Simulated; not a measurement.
A relaxation computed with an electronic-structure code, from input to last step.

```yaml
crystal:
  lattice:
    - [7.7621949439, 0.0, -6.3938253771]
    - [-3.881097472, -6.7222580106, -6.3938253771]
    - [-3.881097472, 6.7222580106, -6.3938253771]
  atoms:
    - { symbol: Ga, position: [0.1668160773, 0.335482869, 0.0013442182] }
    - { symbol: Ga, position: [0.3336628266, 0.500989037, 0.6657398915] }
    - { symbol: Ga, position: [0.0013442182, 0.1668160773, 0.335482869] }
    - { symbol: Ga, position: [0.8314004782, 0.4941956272, 0.1705442086] }
    - { symbol: Ga, position: [0.4941956272, 0.1705442086, 0.8314004782] }
    - { symbol: Ga, position: [0.6657398915, 0.3336628266, 0.500989037] }
    - { symbol: Ga, position: [0.335482869, 0.0013442182, 0.1668160773] }
    - { symbol: Ga, position: [0.0021417986, 0.6625259722, 0.8323022023] }
    - { symbol: Ga, position: [0.1705442086, 0.8314004782, 0.4941956272] }
    - { symbol: Ga, position: [0.6625259722, 0.8323022023, 0.0021417986] }
    - { symbol: Ga, position: [0.8323022023, 0.0021417986, 0.6625259722] }
    - { symbol: Ga, position: [0.500989037, 0.6657398915, 0.3336628266] }
    - { symbol: Ga, position: [0.8329494935, 0.170592249, 0.00252536] }
    - { symbol: Ga, position: [0.0007807114, 0.335161217, 0.6665431864] }
    - { symbol: Ga, position: [0.6665431864, 0.0007807114, 0.335161217] }
    - { symbol: Ga, position: [0.4983037469, 0.3331157417, 0.1670967244] }
    - { symbol: Ga, position: [0.170592249, 0.00252536, 0.8329494935] }
    - { symbol: Ga, position: [0.3331157417, 0.1670967244, 0.4983037469] }
    - { symbol: Ga, position: [0.00252536, 0.8329494935, 0.170592249] }
    - { symbol: Ga, position: [0.6660973652, 0.5001117851, 0.8337263356] }
    - { symbol: Ga, position: [0.8337263356, 0.6660973652, 0.5001117851] }
    - { symbol: Ga, position: [0.335161217, 0.6665431864, 0.0007807114] }
    - { symbol: Ga, position: [0.5001117851, 0.8337263356, 0.6660973652] }
    - { symbol: Ga, position: [0.1670967244, 0.4983037469, 0.3331157417] }
    - { symbol: P, position: [0.0431413197, 0.2127789556, 0.8750425204] }
    - { symbol: P, position: [0.2092813863, 0.3754446661, 0.5417636171] }
    - { symbol: P, position: [0.8750425204, 0.0431413197, 0.2127789556] }
    - { symbol: P, position: [0.7051569852, 0.3765577016, 0.043055228] }
    - { symbol: P, position: [0.3765577016, 0.043055228, 0.7051569852] }
    - { symbol: P, position: [0.5417636171, 0.2092813863, 0.3754446661] }
    - { symbol: P, position: [0.2127789556, 0.8750425204, 0.0431413197] }
    - { symbol: P, position: [0.8741797886, 0.541798491, 0.7085251431] }
    - { symbol: P, position: [0.043055228, 0.7051569852, 0.3765577016] }
    - { symbol: P, position: [0.541798491, 0.7085251431, 0.8741797886] }
    - { symbol: P, position: [0.7085251431, 0.8741797886, 0.541798491] }
    - { symbol: P, position: [0.3754446661, 0.5417636171, 0.2092813863] }
    - { symbol: P, position: [0.0419729328, 0.3739805653, 0.2098689632] }
    - { symbol: P, position: [0.2113325009, 0.5423003618, 0.8756712916] }
    - { symbol: P, position: [0.8756712916, 0.2113325009, 0.5423003618] }
    - { symbol: P, position: [0.7085297657, 0.5411471564, 0.3771727225] }
    - { symbol: P, position: [0.3739805653, 0.2098689632, 0.0419729328] }
    - { symbol: P, position: [0.5411471564, 0.3771727225, 0.7085297657] }
    - { symbol: P, position: [0.2098689632, 0.0419729328, 0.3739805653] }
    - { symbol: P, position: [0.8748812905, 0.7050833008, 0.0444774745] }
    - { symbol: P, position: [0.0444774745, 0.8748812905, 0.7050833008] }
    - { symbol: P, position: [0.5423003618, 0.8756712916, 0.2113325009] }
    - { symbol: P, position: [0.7050833008, 0.0444774745, 0.8748812905] }
    - { symbol: P, position: [0.3771727225, 0.7085297657, 0.5411471564] }
    - { symbol: P, position: [0.9311829389, 0.9311829389, 0.9311829389] }
  host:
    lattice:
      - [3.881097472, 0.0, 0.0]
      - [-1.940548736, 3.3611290053, 0.0]
      - [0.0, 0.0, 6.3938253771]
    atoms:
      - { symbol: Ga, position: [0.6666666667, 0.3333333333, 0.4999503391] }
      - { symbol: Ga, position: [0.3333333333, 0.6666666667, -4.96609e-05] }
      - { symbol: P, position: [0.6666666667, 0.3333333333, 0.8740496609] }
      - { symbol: P, position: [0.3333333333, 0.6666666667, 0.3740496609] }
total_charge: 1
basis:
  ecutwfc: 420
  xc_grid: 2
kpoints:
  mp_grid: { grid: [2, 2, 2], shift: [0.5, 0.5, 0.5] }
hamiltonian:
  xc: pbe
scf:
  occupations: { method: gaussian, width: 0.01 }
output:
  forces: true
  stress: false
  eigenvalues: true
  charged_corrections:
    defect_position: [0.94047619, 0.94047619, 0.94047619]
    epsilon: [[12.175, 0.0, 0.0], [0.0, 12.175, 0.0], [0.0, 0.0, 12.9624]]
  write_density: true
  write_potential: true
  elf: true
  volumetric_format: npy
relax:
  adjacent_minimum: "off"
  f_tol: 0.025
  max_steps: 45
```

```bash
dft run input.yaml --threads 4 --pin off --max-ram 10240MiB --backend cpu --events-out ev --progress --plain --runs-dir out
```

Level of theory: DFT PBE, scalar-relativistic, plane waves, PAW.

The cell holds a point defect: P interstitial, charge +1.

Of 13 frames 4 are shown, positions in Å and forces in eV/Å; the SCF threshold varies from step to step.

```xyz
49
Lattice="7.7622 0.0000 -6.3938 -3.8811 -6.7223 -6.3938 -3.8811 6.7223 -6.3938" Properties=species:S:1:pos:R:3:forces:R:3 pbc="T T T" step=1 free_energy_over_end_meV_per_atom=18.41
Ga   -0.0124   -2.2462   -3.2202   -0.0025   -0.0297   -0.0115
Ga   -1.9382    1.1075   -9.5932   -0.0346    0.0027    0.0640
Ga   -1.9390    1.1338   -3.2202   -0.0245    0.0170   -0.0115
Ga    3.8736   -2.1757   -9.5661   -0.0066    0.3566   -0.0435
Ga   -0.0526    4.4424   -9.5661   -0.3056   -0.1840   -0.0435
Ga    1.9282    1.1248   -9.5932    0.0197    0.0286    0.0640
Ga    1.9514    1.1123   -3.2202    0.0270    0.0127   -0.0115
Ga   -5.7849    1.1413   -9.5714    0.1131    0.0678    0.1576
Ga   -3.8210   -2.2668   -9.5661    0.3122   -0.1726   -0.0435
Ga    1.9041   -5.5806   -9.5714   -0.1153    0.0640    0.1576
Ga    3.8809    4.4393   -9.5714    0.0022   -0.1318    0.1576
Ga    0.0100   -2.2323   -9.5932    0.0150   -0.0314    0.0640
Ga    5.7936   -1.1298   -6.4326   -0.0649   -0.0518   -0.3359
Ga   -3.8817    2.2276   -6.4097    0.0369   -0.0339   -0.0087
Ga    3.8700    2.2478   -6.4097   -0.0478   -0.0150   -0.0087
Ga    1.9266   -1.1160   -6.3843   -0.0870    0.0557   -0.0469
Ga   -1.9184    5.5823   -6.4326    0.0773   -0.0303   -0.3359
Ga    0.0032    2.2265   -6.3843   -0.0047   -0.1032   -0.0469
Ga   -3.8752   -4.4525   -6.4326   -0.0125    0.0821   -0.3359
Ga   -0.0064    2.2426  -12.7872    0.0176   -0.0517    0.0035
Ga    1.9454   -1.1158  -12.7872   -0.0536    0.0106    0.0035
Ga    0.0116   -4.4754   -6.4097    0.0109    0.0489   -0.0087
Ga   -1.9390   -1.1268  -12.7872    0.0359    0.0411    0.0035
Ga   -1.9298   -1.1104   -6.3843    0.0917    0.0475   -0.0469
P    -3.8871    4.4519   -7.2312   -0.0003   -0.0029    0.0311
P    -1.9353    1.1180   -7.2026   -0.0070    0.0200   -0.0010
P     5.7990    1.1403   -7.2312   -0.0023    0.0017    0.0311
P     3.8450   -2.2419   -7.1916    0.0655   -0.0865   -0.0649
P     0.0190    4.4508   -7.1916    0.0422    0.1000   -0.0649
P     1.9359    1.1170   -7.2026    0.0208   -0.0040   -0.0010
P    -1.9119   -5.5923   -7.2312    0.0026    0.0012    0.0311
P     1.9329    1.1208  -13.5837   -0.0272   -0.0018   -0.0261
P    -3.8640   -2.2089   -7.1916   -0.1077   -0.0135   -0.0649
P    -1.9371    1.1136  -13.5837    0.0151   -0.0226   -0.0261
P     0.0042   -2.2344  -13.5837    0.0120    0.0244   -0.0261
P    -0.0006   -2.2350   -7.2026   -0.0139   -0.0161   -0.0010
P    -1.9402   -1.1032   -4.0014    0.0004   -0.0927    0.0044
P    -3.8629    2.2410  -10.4175   -0.0223   -0.0129    0.0064
P     3.8722    2.2249  -10.4175    0.0000    0.0257    0.0064
P     1.9357   -1.1023  -10.4018    0.0051   -0.0751   -0.0151
P     1.9255   -1.1286   -4.0014    0.0801    0.0467    0.0044
P    -0.0132    2.2275  -10.4018    0.0625    0.0420   -0.0151
P     0.0147    2.2318   -4.0014   -0.0805    0.0460    0.0044
P     3.8819   -4.4408  -10.3864   -0.0077   -0.6074   -0.0472
P    -5.7868   -1.1414  -10.3864   -0.5222    0.3103   -0.0472
P    -0.0093   -4.4659  -10.4175    0.0223   -0.0129    0.0064
P     1.9049    5.5822  -10.3864    0.5298    0.2971   -0.0472
P    -1.9224   -1.1252  -10.4018   -0.0676    0.0331   -0.0151
P     0.0000    0.0000  -17.8615    0.0000    0.0000    1.0014
49
Lattice="7.7622 0.0000 -6.3938 -3.8811 -6.7223 -6.3938 -3.8811 6.7223 -6.3938" Properties=species:S:1:pos:R:3:forces:R:3 pbc="T T T" step=5 free_energy_over_end_meV_per_atom=8.63
Ga    0.0117   -2.2280   -3.2162    0.0169    0.0280    0.0333
Ga   -1.9214    1.1225   -9.6020    0.0020    0.0061   -0.0022
Ga   -1.9354    1.1038   -3.2162    0.0158   -0.0286    0.0333
Ga    3.8764   -2.1222   -9.5906    0.0096   -0.0080   -0.0806
Ga   -0.1003    4.4181   -9.5906    0.0021    0.0123   -0.0806
Ga    1.9328    1.1027   -9.6020    0.0043   -0.0048   -0.0022
Ga    1.9236    1.1242   -3.2162   -0.0327    0.0006    0.0333
Ga   -5.6899    1.2028   -9.5128   -0.1307   -0.0844   -0.1306
Ga   -3.7760   -2.2960   -9.5906   -0.0117   -0.0043   -0.0806
Ga    1.8033   -5.5290   -9.5128    0.1384   -0.0710   -0.1306
Ga    3.8866    4.3262   -9.5128   -0.0078    0.1554   -0.1306
Ga   -0.0115   -2.2252   -9.6020   -0.0063   -0.0014   -0.0022
Ga    5.8154   -1.1273   -6.4293   -0.0077   -0.0003   -0.0390
Ga   -3.8667    2.2450   -6.4307    0.0088    0.0220    0.0457
Ga    3.8775    2.2262   -6.4307    0.0147   -0.0186    0.0457
Ga    1.9323   -1.1217   -6.4292    0.0102   -0.0148    0.0019
Ga   -1.9315    5.5999   -6.4293    0.0041   -0.0065   -0.0390
Ga    0.0052    2.2343   -6.4292    0.0077    0.0162    0.0019
Ga   -3.8839   -4.4727   -6.4293    0.0036    0.0068   -0.0390
Ga   -0.0019    2.2563  -12.8086   -0.0101    0.0106   -0.0520
Ga    1.9549   -1.1265  -12.8086    0.0142    0.0034   -0.0520
Ga   -0.0108   -4.4711   -6.4307   -0.0235   -0.0034    0.0457
Ga   -1.9530   -1.1297  -12.8086   -0.0041   -0.0140   -0.0520
Ga   -1.9376   -1.1126   -6.4292   -0.0179   -0.0014    0.0019
P    -3.8784    4.4779   -7.2246   -0.0107    0.0026    0.0450
P    -1.9343    1.1233   -7.2224    0.0073   -0.0241   -0.0262
P     5.8172    1.1198   -7.2246    0.0076    0.0080    0.0450
P     3.8694   -2.2409   -7.2313   -0.0413    0.0105    0.0530
P     0.0060    4.4715   -7.2313    0.0116   -0.0410    0.0530
P     1.9400    1.1135   -7.2224   -0.0245    0.0058   -0.0262
P    -1.9388   -5.5977   -7.2246    0.0031   -0.0106    0.0450
P     1.9400    1.1228  -13.5620   -0.0144   -0.0112   -0.0575
P    -3.8754   -2.2306   -7.2313    0.0297    0.0306    0.0530
P    -1.9424    1.1187  -13.5620    0.0169   -0.0069   -0.0575
P     0.0023   -2.2415  -13.5620   -0.0024    0.0181   -0.0575
P    -0.0057   -2.2368   -7.2224    0.0173    0.0184   -0.0262
P    -1.9165   -1.1227   -4.0413   -0.0418    0.0102    0.0413
P    -3.8140    2.2797  -10.4370   -0.0261   -0.0166   -0.0008
P     3.8813    2.1632  -10.4370   -0.0013    0.0309   -0.0008
P     1.9145   -1.1189  -10.4305    0.0287   -0.0007    0.0306
P     1.9305   -1.0984   -4.0413    0.0121   -0.0413    0.0413
P     0.0118    2.2174  -10.4305   -0.0137    0.0252    0.0306
P    -0.0140    2.2211   -4.0413    0.0297    0.0312    0.0413
P     3.8774   -4.4531  -10.3935   -0.0067   -0.0134    0.0078
P    -5.7952   -1.1313  -10.3935   -0.0083    0.0125    0.0078
P    -0.0672   -4.4429  -10.4370    0.0274   -0.0143   -0.0008
P     1.9178    5.5845  -10.3935    0.0150    0.0010    0.0078
P    -1.9262   -1.0985  -10.4305   -0.0150   -0.0245    0.0306
P     0.0000    0.0000  -17.3182    0.0000    0.0000    0.3904
49
Lattice="7.7622 0.0000 -6.3938 -3.8811 -6.7223 -6.3938 -3.8811 6.7223 -6.3938" Properties=species:S:1:pos:R:3:forces:R:3 pbc="T T T" step=9 free_energy_over_end_meV_per_atom=0.20
Ga    0.0175   -2.2105   -3.2109   -0.0039   -0.0172    0.0103
Ga   -1.9062    1.1248   -9.6188    0.0024   -0.0038    0.0185
Ga   -1.9231    1.0901   -3.2109   -0.0129    0.0120    0.0103
Ga    3.8683   -2.1888   -9.6030    0.0024    0.0839    0.0711
Ga   -0.0386    4.4444   -9.6030   -0.0739   -0.0399    0.0711
Ga    1.9272    1.0884   -9.6188   -0.0045   -0.0002    0.0185
Ga    1.9056    1.1205   -3.2109    0.0168    0.0052    0.0103
Ga   -5.6559    1.2151   -9.5201    0.0645    0.0549   -0.0284
Ga   -3.8297   -2.2557   -9.6030    0.0715   -0.0440    0.0711
Ga    1.7756   -5.5057   -9.5201   -0.0798    0.0284   -0.0284
Ga    3.8803    4.2906   -9.5201    0.0153   -0.0833   -0.0284
Ga   -0.0210   -2.2132   -9.6188    0.0021    0.0040    0.0185
Ga    5.8113   -1.1373   -6.4742   -0.0162   -0.0028   -0.0660
Ga   -3.8455    2.2466   -6.4229   -0.0171   -0.0131   -0.0187
Ga    3.8684    2.2070   -6.4229   -0.0028    0.0214   -0.0187
Ga    1.9293   -1.1247   -6.4207   -0.0067    0.0181   -0.0042
Ga   -1.9208    5.6014   -6.4742    0.0105   -0.0127   -0.0660
Ga    0.0094    2.2332   -6.4207   -0.0123   -0.0148   -0.0042
Ga   -3.8906   -4.4641   -6.4742    0.0057    0.0154   -0.0660
Ga   -0.0010    2.2506  -12.8345    0.0003    0.0343   -0.0136
Ga    1.9496   -1.1245  -12.8345    0.0295   -0.0174   -0.0136
Ga   -0.0229   -4.4537   -6.4229    0.0199   -0.0083   -0.0187
Ga   -1.9486   -1.1261  -12.8345   -0.0298   -0.0168   -0.0136
Ga   -1.9387   -1.1084   -6.4207    0.0190   -0.0033   -0.0042
P    -3.8714    4.4780   -7.2231   -0.0158    0.0306    0.0284
P    -1.9225    1.1208   -7.2332   -0.0258    0.0088    0.0016
P     5.8138    1.1137   -7.2231    0.0344   -0.0016    0.0284
P     3.8578   -2.2398   -7.2388   -0.0058   -0.0248   -0.0150
P     0.0108    4.4609   -7.2388    0.0244    0.0073   -0.0150
P     1.9319    1.1045   -7.2332    0.0205    0.0180    0.0016
P    -1.9424   -5.5918   -7.2231   -0.0186   -0.0290    0.0284
P     1.9632    1.1344  -13.5764   -0.0082    0.0029   -0.0201
P    -3.8686   -2.2211   -7.2388   -0.0185    0.0174   -0.0150
P    -1.9640    1.1329  -13.5764    0.0016   -0.0086   -0.0201
P     0.0008   -2.2673  -13.5764    0.0066    0.0056   -0.0201
P    -0.0094   -2.2254   -7.2332    0.0053   -0.0268    0.0016
P    -1.9307   -1.1335   -4.0310    0.0049    0.0139   -0.0231
P    -3.8033    2.2948  -10.4392   -0.0004    0.0070    0.0127
P     3.8890    2.1463  -10.4392    0.0063   -0.0032    0.0127
P     1.9232   -1.1336  -10.4468   -0.0119    0.0125   -0.0126
P     1.9469   -1.1053   -4.0310   -0.0145   -0.0027   -0.0231
P     0.0201    2.2324  -10.4468   -0.0049   -0.0166   -0.0126
P    -0.0163    2.2387   -4.0310    0.0096   -0.0112   -0.0231
P     3.8754   -4.4277  -10.5032    0.0126   -0.0039    0.0421
P    -5.7722   -1.1424  -10.5032   -0.0097   -0.0090    0.0421
P    -0.0857   -4.4411  -10.4392   -0.0059   -0.0038    0.0127
P     1.8968    5.5701  -10.5032   -0.0029    0.0129    0.0421
P    -1.9433   -1.0988  -10.4468    0.0168    0.0040   -0.0126
P     0.0000    0.0000  -16.6139    0.0000    0.0000    0.0510
49
Lattice="7.7622 0.0000 -6.3938 -3.8811 -6.7223 -6.3938 -3.8811 6.7223 -6.3938" Properties=species:S:1:pos:R:3:forces:R:3 pbc="T T T" step=13 free_energy_over_end_meV_per_atom=0.00
Ga    0.0153   -2.2082   -3.2018   -0.0001   -0.0008   -0.0033
Ga   -1.9015    1.1205   -9.6182   -0.0010    0.0003   -0.0040
Ga   -1.9200    1.0908   -3.2018   -0.0007    0.0005   -0.0033
Ga    3.8682   -2.1737   -9.5950   -0.0017    0.0009    0.0005
Ga   -0.0517    4.4368   -9.5950    0.0001   -0.0020    0.0005
Ga    1.9212    1.0865   -9.6182    0.0008    0.0007   -0.0040
Ga    1.9047    1.1174   -3.2018    0.0008    0.0003   -0.0033
Ga   -5.6384    1.2298   -9.5344   -0.0025    0.0007   -0.0007
Ga   -3.8166   -2.2632   -9.5950    0.0017    0.0010    0.0005
Ga    1.7542   -5.4979   -9.5344    0.0006   -0.0026   -0.0007
Ga    3.8843    4.2681   -9.5344    0.0019    0.0018   -0.0007
Ga   -0.0197   -2.2070   -9.6182    0.0002   -0.0010   -0.0040
Ga    5.8058   -1.1325   -6.4684   -0.0012   -0.0006    0.0020
Ga   -3.8551    2.2426   -6.4283   -0.0009    0.0003    0.0034
Ga    3.8697    2.2173   -6.4283    0.0007    0.0007    0.0034
Ga    1.9257   -1.1176   -6.4203    0.0005   -0.0005    0.0035
Ga   -1.9221    5.5942   -6.4684    0.0012   -0.0008    0.0020
Ga    0.0051    2.2265   -6.4203    0.0002    0.0007    0.0035
Ga   -3.8837   -4.4617   -6.4684    0.0001    0.0014    0.0020
Ga   -0.0040    2.2533  -12.8459   -0.0006    0.0005    0.0023
Ga    1.9534   -1.1232  -12.8459    0.0007    0.0003    0.0023
Ga   -0.0146   -4.4599   -6.4283    0.0002   -0.0010    0.0034
Ga   -1.9495   -1.1301  -12.8459   -0.0001   -0.0007    0.0023
Ga   -1.9308   -1.1089   -6.4203   -0.0007   -0.0002    0.0035
P    -3.8779    4.4805   -7.2142    0.0010    0.0032    0.0007
P    -1.9279    1.1198   -7.2341   -0.0011    0.0001   -0.0020
P     5.8192    1.1182   -7.2142    0.0023   -0.0024    0.0007
P     3.8539   -2.2346   -7.2350   -0.0008   -0.0012   -0.0055
P     0.0083    4.4549   -7.2350    0.0014   -0.0001   -0.0055
P     1.9337    1.1097   -7.2341    0.0006    0.0009   -0.0020
P    -1.9412   -5.5986   -7.2142   -0.0033   -0.0008    0.0007
P     1.9597    1.1361  -13.5901   -0.0003   -0.0023   -0.0051
P    -3.8622   -2.2203   -7.2350   -0.0006    0.0013   -0.0055
P    -1.9638    1.1291  -13.5901    0.0022    0.0009   -0.0051
P     0.0041   -2.2652  -13.5901   -0.0018    0.0014   -0.0051
P    -0.0059   -2.2295   -7.2341    0.0005   -0.0010   -0.0020
P    -1.9279   -1.1299   -4.0306    0.0014    0.0017    0.0015
P    -3.7878    2.3037  -10.4438    0.0005   -0.0002    0.0011
P     3.8890    2.1284  -10.4438   -0.0004   -0.0003    0.0011
P     1.9219   -1.1312  -10.4551   -0.0002   -0.0019    0.0035
P     1.9424   -1.1047   -4.0306   -0.0022    0.0003    0.0015
P     0.0188    2.2300  -10.4551    0.0018    0.0008    0.0035
P    -0.0146    2.2345   -4.0306    0.0008   -0.0020    0.0015
P     3.8773   -4.4294  -10.4920   -0.0008    0.0054   -0.0003
P    -5.7746   -1.1432  -10.4920    0.0051   -0.0020   -0.0003
P    -0.1012   -4.4322  -10.4438   -0.0001    0.0005    0.0011
P     1.8973    5.5726  -10.4920   -0.0043   -0.0035   -0.0003
P    -1.9406   -1.0988  -10.4551   -0.0016    0.0011    0.0035
P     0.0000    0.0000  -16.5823    0.0000    0.0000    0.0078
```

The run took 5.3 min on 4 threads of Oxide Virtual Turin-like Processor (Zen 5), with other jobs on the host, peak memory 2.7 GiB.